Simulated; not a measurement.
# AlHO2: input, output and frames of a trajectory

Computed with an electronic-structure code, DFT PBEsol, scalar-relativistic, plane waves, PAW. Settings: plane waves to 420 eV, k-mesh 2×2×2 (shifted by 0.5, 0.5, 0.5 steps), Fermi–Dirac smearing 0.22 eV. The mesh is coarse. No spin polarisation.

16 atoms, starting at 1.10 times the perfect crystal's volume (space group Pnnm, the cell as given, not relaxed at this level); Langevin thermostat at 2600 K (friction 0.05 fs⁻¹), fixed cell; 130 steps of 1 fs. The run is short and not equilibrated. The time step is on the long side.

The calculation finished and met its thresholds.

It took 94 s on 4 threads of Arm Neoverse V1, on a shared host, peak memory 0.39 GiB.

Command:
```bash
dft run input.yaml --threads 4 --pin off --max-ram 5120MiB --backend cpu --events-out ev --progress --plain --runs-dir out
```

Input:
```yaml
crystal:
  lattice:
    - [-4.3213795365, 0.0, -2.9551557714]
    - [4.3213795365, 0.0, -2.9551557714]
    - [0.0, -4.8869854251, 2.9551557714]
  atoms:
    - { symbol: Al, position: [0.75, 0.25, 0.5] }
    - { symbol: Al, position: [0.25, 0.75, 0.5] }
    - { symbol: Al, position: [0.5, 0.5, 0.0] }
    - { symbol: Al, position: [0.0, 0.0, 0.0] }
    - { symbol: H, position: [0.0, 0.5, 0.0] }
    - { symbol: H, position: [0.5, 0.0, 0.0] }
    - { symbol: H, position: [0.25, 0.25, 0.5] }
    - { symbol: H, position: [0.75, 0.75, 0.5] }
    - { symbol: O, position: [0.8078745, 0.5469575, 0.854832] }
    - { symbol: O, position: [0.3078745, 0.0469575, 0.854832] }
    - { symbol: O, position: [0.6921255, 0.9530425, 0.145168] }
    - { symbol: O, position: [0.1921255, 0.4530425, 0.145168] }
    - { symbol: O, position: [0.7969575, 0.5578745, 0.354832] }
    - { symbol: O, position: [0.2969575, 0.0578745, 0.354832] }
    - { symbol: O, position: [0.2030425, 0.4421255, 0.645168] }
    - { symbol: O, position: [0.7030425, 0.9421255, 0.645168] }
basis:
  ecutwfc: 420
kpoints:
  mp_grid: { grid: [2, 2, 2], shift: [0.5, 0.5, 0.5] }
hamiltonian:
  xc: pbesol
scf:
  occupations: { method: fermi_dirac, width: 0.2241 }
  lower_state_search: "off"
  convergence: { dr2_threshold: 1.0e-07 }
output:
  forces: true
  stress: true
md:
  timestep: 1.0
  n_steps: 130
  ensemble: nvt_langevin
  temperature: 2600.0
  initial_velocities: maxwell_boltzmann
  seed: 51751
  friction: 0.05
```

Output (its end):
```
...
md step   130: t =   130.00 fs T =  1456.3 K  F+E_penalty+E_count = -6659.78321566 eV  E_kin = 3.011803 eV  P_inst = -7.0385 GPa (6 SCF iters)
SCF converged after 6 iterations
Free energy (F): -6659.783216 eV
Harris-Foulkes:  -6659.783216 eV  (|F-HF|=2.08e-8)
Internal energy: -6659.783179 eV  (E = F + TS)
E sigma→0 (E₀):  -6659.783197 eV
Entropy (-TS):   -0.000037 eV (-0.002 meV/atom)
Fermi energy:    8.559537 eV
--- Per-component energies (eV) ---
  E_band       = -58.518742
  E_kinetic    = 1561.287801
  E_local      = -2873.250465  (includes V_loc(G=0)·N_el)
  E_nonlocal   = 427.421825
  E_hartree    = 1023.469455
  E_xc         = -780.291155
  E_vxc        = -917.096316  (∫ρ·V_xc dr)
  E_paw        = -3040.649017  (= ΣΔE_a)
  E_vpaw       = -303.839811  (= ΣTr[D̂ρ^β])
  E_aug_tail   = 0.015837  (compensation charges beyond the density's cutoff)
  E_ewald      = -2978.146319
  E_core_change = 0.358859  (= ΣΔE_core)
  E_smearing   = -0.000037  (= −TS)
  E_closure    = -0.000000  (closes the sum)
  Σ components = -6659.783216   (vs F -6659.783216, Δ=0.00e0)
--- Forces (eV/Å), atoms counted from 1 ---
  atom   1  Al    -0.11884983    -0.69016854     1.39294286
  atom   2  Al    -2.74604223     1.94717848    -0.69683652
  atom   3  Al     3.42001328    -0.08502133    -1.35042110
  atom   4  Al     1.61567819    -1.30565604    -1.14809177
  atom   5  H     -1.21407231    -1.01329194    -0.27236259
  atom   6  H     -0.48135068    -0.84526858     1.33331254
  atom   7  H     -0.46782050    -0.36805525    -1.44177689
  atom   8  H      0.08961921    -1.02940346     0.43391305
  atom   9  O     -0.99766009     2.15295174     1.48324244
  atom  10  O      0.79928404    -1.79568108     2.29331890
  atom  11  O     -1.07814417    -0.36498972    -0.98388358
  atom  12  O      2.65670230     2.68746955     1.25031725
  atom  13  O     -1.41605879    -1.52526515    -3.21221131
  atom  14  O      0.52535810    -1.37637106    -0.32315794
  atom  15  O      0.62063220     1.83298535     0.70550882
  atom  16  O     -1.20730345     1.77859883     0.53619938
  max |Σ_I F_I| component: 1.47e-5 eV/Å
--- Stress (GPa, compression-positive) ---
      -10.123695       0.111444       3.033737
        0.111428     -10.731655       2.657903
        3.033745       2.657905      -7.992235
  P = ⅓ Tr σ = -9.6159 GPa (-96.159 kbar)
--- MD trajectory: 130 steps, t = 0.0 → 130.0 fs ---
  final state: T = 1456.3 K   F+E_penalty+E_count = -6659.78321566 eV   E_kin = 3.011803 eV
```

Frames along the run (Å, eV/Å; dE is the potential energy from the first frame):

```xyz
16
Lattice="-4.321 0.000 -2.955 4.321 0.000 -2.955 0.000 -4.887 2.955" Properties=species:S:1:pos:R:3:forces:R:3 pbc="T T T" time_fs=0.00 dE_eV=0.0000 T_K=2438
Al   -2.161   -2.443   -1.478    0.000    0.000    0.000
Al    2.161   -2.443   -1.478    0.000    0.000    0.000
Al    0.000    0.000   -2.955    0.000    0.000    0.000
Al    0.000    0.000    0.000    0.000    0.000    0.000
H     2.161    0.000   -1.478    0.000    0.000    0.000
H    -2.161    0.000   -1.478    0.000    0.000    0.000
H     0.000   -2.443    0.000    0.000    0.000    0.000
H     0.000   -2.443   -2.955    0.000    0.000    0.000
O    -1.128   -4.178   -1.478   -0.114   -0.349    0.000
O    -1.128   -4.178    1.478   -0.114   -0.349    0.000
O     1.128   -0.709   -4.433    0.114    0.349    0.000
O     1.128   -0.709   -1.478    0.114    0.349    0.000
O    -1.033   -1.734   -2.955    0.114   -0.349    0.000
O    -1.033   -1.734    0.000    0.114   -0.349    0.000
O     1.033   -3.153    0.000   -0.114    0.349    0.000
O     1.033   -3.153   -2.955   -0.114    0.349    0.000
16
Lattice="-4.321 0.000 -2.955 4.321 0.000 -2.955 0.000 -4.887 2.955" Properties=species:S:1:pos:R:3:forces:R:3 pbc="T T T" time_fs=10.00 dE_eV=2.0829 T_K=1971
Al   -2.160   -2.619   -1.478    0.931    0.957    0.661
Al    2.160   -2.389   -1.505    1.417   -0.764   -1.263
Al    0.023    0.018   -2.898   -2.381    0.491   -1.243
Al    0.068   -0.064    0.236   -2.163    0.743   -1.797
H     1.876   -0.316   -1.784    1.564    1.485    0.673
H    -2.214    0.236   -1.683    1.589   -0.858    1.307
H     0.102   -2.554   -0.217    0.099    0.827    0.617
H    -0.067   -2.203   -3.108   -0.948   -0.554    0.664
O    -1.233   -4.353   -1.388    1.693    1.626   -0.909
O    -1.146   -4.142    1.481    0.379    0.699   -0.814
O     1.186   -0.632   -4.400   -0.886   -0.326   -0.217
O     1.003   -0.755   -1.618   -0.029   -0.793    1.279
O    -1.047   -1.671   -2.981    0.494   -1.034   -0.505
O    -0.980   -1.685   -0.110   -0.170   -1.079    0.746
O     1.124   -3.077   -0.152   -1.357   -0.688    1.534
O     1.076   -3.070   -2.935   -0.232   -0.735   -0.733
16
Lattice="-4.321 0.000 -2.955 4.321 0.000 -2.955 0.000 -4.887 2.955" Properties=species:S:1:pos:R:3:forces:R:3 pbc="T T T" time_fs=20.00 dE_eV=4.1411 T_K=1658
Al   -2.122   -2.680   -1.488   -0.381    1.198   -0.919
Al    2.152   -2.370   -1.560    0.253   -1.365    0.165
Al   -0.044    0.021   -2.808    0.830    0.299    1.286
Al   -0.018   -0.053    0.462    2.734   -0.538   -6.915
H     2.252   -0.321   -1.319   -1.657    0.970   -0.997
H    -2.054   -0.069   -1.325   -0.814    1.234   -0.172
H     0.186   -2.158   -0.111   -0.815   -1.381   -0.393
H    -0.144   -2.593   -2.974   -0.171    1.841   -0.530
O    -1.119   -4.480   -1.387   -2.800    2.882    2.956
O    -1.127   -3.956    1.574    1.689   -2.569   -0.950
O     1.203   -0.561   -4.326    0.607   -1.578    0.437
O     1.074   -0.820   -1.650    2.061    0.592    1.663
O    -1.111   -1.748   -2.991    2.167   -1.137    0.904
O    -0.873   -1.701   -0.170   -0.300    0.096    1.367
O     1.174   -3.098   -0.181   -1.500   -0.194    2.782
O     1.213   -3.159   -2.955   -1.905   -0.349   -0.684
16
Lattice="-4.321 0.000 -2.955 4.321 0.000 -2.955 0.000 -4.887 2.955" Properties=species:S:1:pos:R:3:forces:R:3 pbc="T T T" time_fs=30.00 dE_eV=3.0651 T_K=1930
Al   -2.112   -2.669   -1.513    0.130    1.495    0.830
Al    2.175   -2.399   -1.604    0.947   -0.870   -0.415
Al   -0.020    0.030   -2.713   -0.398   -0.025    1.095
Al   -0.024   -0.051    0.449   -0.105   -0.076   -4.264
H     2.046   -0.038   -1.298   -0.388   -1.545   -0.277
H    -2.293    0.075   -1.296   -0.037   -0.932   -0.173
H     0.265   -2.542   -0.365   -1.110    1.069    1.220
H    -0.085   -2.302   -3.134   -1.257   -0.542    0.900
O    -1.157   -4.374   -1.232    0.154    1.188   -0.397
O    -1.095   -3.896    1.648    0.343   -3.344   -1.276
O     1.140   -0.738   -4.315    1.354    1.080    0.779
O     1.144   -0.860   -1.528    0.803    2.086   -0.044
O    -1.059   -1.886   -2.874    1.428    1.381   -0.823
O    -0.810   -1.698   -0.173   -2.531    0.065    1.316
O     1.092   -3.133   -0.138    0.765   -1.864    0.897
O     1.150   -3.304   -3.034   -0.099    0.835    0.632
16
Lattice="-4.321 0.000 -2.955 4.321 0.000 -2.955 0.000 -4.887 2.955" Properties=species:S:1:pos:R:3:forces:R:3 pbc="T T T" time_fs=40.00 dE_eV=3.6913 T_K=2116
Al   -2.117   -2.695   -1.409   -0.396    0.669   -1.780
Al    2.123   -2.425   -1.684   -0.411   -1.927    1.942
Al    0.172    0.053   -2.655   -2.058    0.125   -0.730
Al    0.018   -0.009    0.297   -1.509    0.950   -1.711
H     2.215   -0.322   -1.123   -0.640    1.642   -0.733
H    -2.362   -0.033   -1.568   -0.805   -1.331    1.406
H    -0.105   -2.498    0.087    0.340    0.328   -1.143
H    -0.255   -2.493   -3.203   -0.814    0.255    1.591
O    -1.190   -4.215   -1.195    1.509   -3.299   -0.682
O    -1.040   -3.893    1.721   -0.181   -2.932   -2.024
O     1.057   -0.816   -4.323    2.027    1.804   -0.586
O     1.104   -0.852   -1.389    1.969    0.160    0.754
O    -1.038   -1.969   -2.711    0.356    2.088   -2.151
O    -0.971   -1.703   -0.151   -0.587   -0.835    2.855
O     1.004   -3.325   -0.085    0.486    1.955    1.241
O     1.077   -3.292   -3.063    0.713    0.347    1.750
16
Lattice="-4.321 0.000 -2.955 4.321 0.000 -2.955 0.000 -4.887 2.955" Properties=species:S:1:pos:R:3:forces:R:3 pbc="T T T" time_fs=50.00 dE_eV=3.9324 T_K=1958
Al   -2.103   -2.815   -1.349   -0.493    2.537   -2.560
Al    2.050   -2.490   -1.745    1.326   -0.503    3.925
Al    0.311    0.024   -2.647   -3.101   -3.184   -0.494
Al    0.090    0.046    0.101   -0.975   -0.762    0.076
H     2.534   -0.283   -1.084    0.148    1.712   -0.261
H    -2.167   -0.477   -1.347   -2.427    1.007    0.085
H     0.000   -2.415   -0.115   -0.175   -0.570    0.932
H    -0.393   -2.642   -2.903   -0.101    1.518   -0.171
O    -1.167   -4.295   -1.192    1.193   -2.511   -0.340
O    -1.134   -4.033    1.776    1.438   -1.234   -1.220
O     1.044   -0.689   -4.308    1.862   -0.420   -0.144
O     1.073   -0.935   -1.237    0.599    0.817   -0.630
O    -0.996   -1.865   -2.629   -1.099   -0.209   -0.459
O    -1.170   -1.634   -0.030    1.470   -1.999    0.825
O     0.993   -3.377    0.034    0.804    5.211    0.243
O     1.087   -3.222   -2.989   -0.468   -1.411    0.194
16
Lattice="-4.321 0.000 -2.955 4.321 0.000 -2.955 0.000 -4.887 2.955" Properties=species:S:1:pos:R:3:forces:R:3 pbc="T T T" time_fs=60.00 dE_eV=4.3490 T_K=1846
Al   -2.082   -2.833   -1.386    0.435    4.999    2.430
Al    1.876   -2.602   -1.614    5.698    3.442    2.899
Al    0.288   -0.026   -2.703   -3.028   -3.014   -0.502
Al    0.074    0.042   -0.029   -1.699   -1.685    2.511
H     2.379    0.009   -1.250   -0.200   -1.899    0.406
H    -2.410   -0.016   -1.367    1.518   -0.697   -0.023
H     0.337   -2.684   -0.010   -2.238    1.722    0.761
H    -0.500   -2.435   -2.817    2.087   -1.452   -1.454
O    -1.127   -4.302   -1.196    1.182    0.465   -0.373
O    -1.145   -4.230    1.759    0.909    2.000   -1.560
O     1.098   -0.618   -4.354   -2.452   -0.319    0.375
O     1.069   -0.873   -1.187    0.774    0.676   -1.638
O    -1.008   -1.751   -2.435   -2.260    1.520   -0.734
O    -1.282   -1.641    0.059    0.348   -2.146    1.494
O     1.096   -3.292    0.101    1.147   -0.078    0.143
O     1.005   -3.167   -2.824   -2.221   -3.533   -4.734
16
Lattice="-4.321 0.000 -2.955 4.321 0.000 -2.955 0.000 -4.887 2.955" Properties=species:S:1:pos:R:3:forces:R:3 pbc="T T T" time_fs=70.00 dE_eV=3.1235 T_K=2437
Al   -2.140   -2.730   -1.249   -0.214    1.578    1.338
Al    1.862   -2.608   -1.408    2.386    1.297   -3.871
Al    0.186   -0.123   -2.737   -0.958    0.287    0.137
Al   -0.035    0.002    0.005   -0.436   -0.834    1.463
H     2.568   -0.272   -1.149   -0.653    1.437   -0.232
H    -2.183   -0.324   -1.434   -0.382    1.078    0.427
H     0.262   -2.679    0.240    0.794   -0.403   -0.642
H    -0.491   -2.191   -2.803    2.048   -2.253   -0.725
O    -1.171   -4.287   -1.219    1.225   -0.971   -0.154
O    -1.138   -4.219    1.698    0.564    1.208   -1.356
O     1.124   -0.591   -4.323   -2.096   -1.915    0.138
O     1.066   -0.783   -1.222    0.122   -1.218   -1.031
O    -1.125   -1.556   -2.500   -1.360    0.094   -1.028
O    -1.323   -1.710    0.092    0.983   -1.489    1.536
O     1.189   -3.268    0.014   -3.773    0.587    4.259
O     0.854   -3.301   -2.842    1.748    1.516   -0.259
16
Lattice="-4.321 0.000 -2.955 4.321 0.000 -2.955 0.000 -4.887 2.955" Properties=species:S:1:pos:R:3:forces:R:3 pbc="T T T" time_fs=80.00 dE_eV=2.8079 T_K=3131
Al   -2.189   -2.617   -1.102    0.732    0.636   -3.071
Al    1.992   -2.543   -1.366    2.121    0.804    1.108
Al    0.061   -0.210   -2.787   -2.932    1.277    0.732
Al   -0.147   -0.011    0.070   -1.007   -0.737   -0.056
H     2.082    0.086   -1.215    1.024   -0.905   -0.433
H    -2.252   -0.268   -1.121    2.024    1.650   -0.644
H     0.263   -2.775    0.489    1.010   -0.575   -1.567
H    -0.102   -2.469   -2.776   -0.698   -0.720   -0.545
O    -1.171   -4.202   -1.276   -0.473   -0.749   -0.190
O    -1.133   -4.178    1.580    0.332    0.062    0.227
O     1.179   -0.645   -4.113   -4.005   -2.924   -1.239
O     1.064   -0.717   -1.329   -0.645   -0.518    0.813
O    -1.332   -1.616   -2.792    2.994   -1.642    0.220
O    -1.289   -1.832    0.169    1.338    0.756    1.296
O     1.154   -3.267    0.127   -3.010    0.752    2.028
O     0.767   -3.312   -2.906    1.195    2.834    1.320
16
Lattice="-4.321 0.000 -2.955 4.321 0.000 -2.955 0.000 -4.887 2.955" Properties=species:S:1:pos:R:3:forces:R:3 pbc="T T T" time_fs=90.00 dE_eV=3.7140 T_K=2795
Al   -2.246   -2.572   -1.082    1.148   -0.916   -1.156
Al    2.121   -2.443   -1.289   -1.957   -3.068   -3.224
Al   -0.069   -0.304   -2.858   -1.507    3.210    1.930
Al   -0.305    0.081    0.101    0.038   -0.073    0.072
H     1.897   -0.254   -1.136   -0.467    0.730   -0.955
H    -2.609   -0.179   -1.256    0.913   -0.266    0.289
H     0.425   -2.597   -0.009   -0.036   -2.100    1.711
H    -0.546   -2.441   -3.088    1.404   -0.566    0.684
O    -1.188   -4.135   -1.379    1.225   -1.524    1.287
O    -1.115   -4.203    1.639   -1.674   -0.572   -1.734
O     1.128   -0.983   -3.963   -0.459    2.137   -2.581
O     1.013   -0.785   -1.311   -0.374   -0.777    1.442
O    -1.356   -1.802   -2.944    2.670    2.267    3.320
O    -1.168   -1.864    0.318    0.935    1.422   -1.576
O     1.101   -3.392    0.298   -1.448    2.501   -2.680
O     0.810   -3.082   -2.970   -0.410   -2.406    3.170
16
Lattice="-4.321 0.000 -2.955 4.321 0.000 -2.955 0.000 -4.887 2.955" Properties=species:S:1:pos:R:3:forces:R:3 pbc="T T T" time_fs=100.00 dE_eV=4.5224 T_K=2516
Al   -2.369   -2.601   -1.126    3.017   -2.912   -2.308
Al    2.146   -2.427   -1.387   -2.902   -2.139    2.610
Al   -0.165   -0.336   -2.952   -0.107    2.108    1.988
Al   -0.470    0.081    0.099    1.659   -1.530   -0.411
H     1.786   -0.277   -1.445   -1.750   -0.579    1.136
H    -2.326   -0.623   -1.399   -1.557    1.422    0.785
H     0.189   -2.828    0.315   -0.035   -0.046   -0.153
H    -0.362   -2.769   -3.349    1.381    1.177    2.524
O    -1.239   -4.205   -1.375    0.673   -1.118    1.418
O    -1.275   -4.174    1.645   -0.027   -0.383   -0.940
O     1.139   -1.094   -3.946    0.539    2.952   -2.286
O     0.901   -0.944   -1.214    1.456    1.973   -0.849
O    -1.224   -1.797   -2.765   -0.433   -0.913   -0.933
O    -1.067   -1.878    0.430    0.738    2.121   -3.023
O     1.010   -3.446    0.307   -0.637    0.638   -0.763
O     0.890   -3.144   -2.845   -2.018   -2.771    1.206
16
Lattice="-4.321 0.000 -2.955 4.321 0.000 -2.955 0.000 -4.887 2.955" Properties=species:S:1:pos:R:3:forces:R:3 pbc="T T T" time_fs=110.00 dE_eV=3.3999 T_K=2363
Al   -2.440   -2.662   -1.234    2.234    0.952   -0.791
Al    2.079   -2.585   -1.380    1.391    0.220    2.252
Al   -0.293   -0.272   -2.928   -0.246   -0.520    1.418
Al   -0.536    0.008    0.121    1.422   -2.143   -1.229
H     1.368   -0.138   -1.158    0.638   -1.403   -0.254
H    -2.515   -0.053   -1.030    0.232   -1.836   -0.959
H    -0.038   -2.801    0.411    0.205    1.097   -0.259
H     0.131   -2.533   -2.200   -1.098   -0.908   -2.350
O    -1.214   -4.341   -1.346   -0.657    0.698    1.749
O    -1.270   -4.234    1.541    0.215    0.150    1.034
O     1.226   -0.948   -4.002   -2.562    1.679    1.437
O     0.819   -0.993   -1.143    0.513    1.847   -0.263
O    -1.217   -1.883   -2.477    0.918   -0.197   -1.324
O    -0.924   -1.904    0.476   -2.744    0.935   -0.326
O     0.942   -3.337    0.337    0.065   -1.524   -1.268
O     0.912   -3.312   -2.694   -0.526    0.952    1.133
16
Lattice="-4.321 0.000 -2.955 4.321 0.000 -2.955 0.000 -4.887 2.955" Properties=species:S:1:pos:R:3:forces:R:3 pbc="T T T" time_fs=120.00 dE_eV=4.0484 T_K=1386
Al   -2.386   -2.619   -1.307   -2.559   -1.091    2.375
Al    2.088   -2.676   -1.237   -1.772   -0.625   -0.787
Al   -0.481   -0.174   -2.854    3.832   -0.202    1.941
Al   -0.598   -0.031    0.086    2.845   -1.821   -1.152
H     1.667   -0.569   -1.169   -0.792    1.215   -0.174
H    -2.716    0.041   -1.393   -0.134   -1.983    0.383
H    -0.006   -2.347    0.238    0.038   -1.440    0.701
H    -0.301   -2.622   -2.452    0.800    0.567   -0.104
O    -1.173   -4.460   -1.333   -2.256    1.636    0.589
O    -1.240   -4.202    1.529   -0.065   -0.260    1.042
O     1.206   -0.860   -4.036   -1.811    0.112    0.620
O     0.767   -1.014   -1.185    1.595    0.154    0.282
O    -1.153   -1.931   -2.298    1.024    0.308   -3.532
O    -0.921   -1.943    0.541   -3.234    2.650   -0.657
O     0.907   -3.366    0.318    2.245    0.186   -1.643
O     0.906   -3.359   -2.734    0.244    0.595    0.116
16
Lattice="-4.321 0.000 -2.955 4.321 0.000 -2.955 0.000 -4.887 2.955" Properties=species:S:1:pos:R:3:forces:R:3 pbc="T T T" time_fs=130.00 dE_eV=4.0014 T_K=1456
Al   -2.325   -2.631   -1.303   -0.119   -0.690    1.393
Al    2.151   -2.727   -1.214   -2.746    1.947   -0.697
Al   -0.495   -0.197   -2.725    3.420   -0.085   -1.350
Al   -0.595   -0.085    0.086    1.616   -1.306   -1.148
H     1.573   -0.386   -1.225   -1.214   -1.013   -0.272
H    -2.773   -0.220   -1.723   -0.481   -0.845    1.333
H     0.018   -2.539    0.524   -0.468   -0.368   -1.442
H     0.063   -2.563   -2.655    0.090   -1.029    0.434
O    -1.237   -4.540   -1.328   -0.998    2.153    1.483
O    -1.216   -4.119    1.488    0.799   -1.796    2.293
O     1.234   -0.899   -3.987   -1.078   -0.365   -0.984
O     0.746   -1.062   -1.260    2.657    2.687    1.250
O    -1.010   -1.899   -2.330   -1.416   -1.525   -3.212
O    -1.125   -1.822    0.481    0.525   -1.376   -0.323
O     0.923   -3.386    0.199    0.621    1.833    0.706
O     0.981   -3.470   -2.845   -1.207    1.779    0.536
```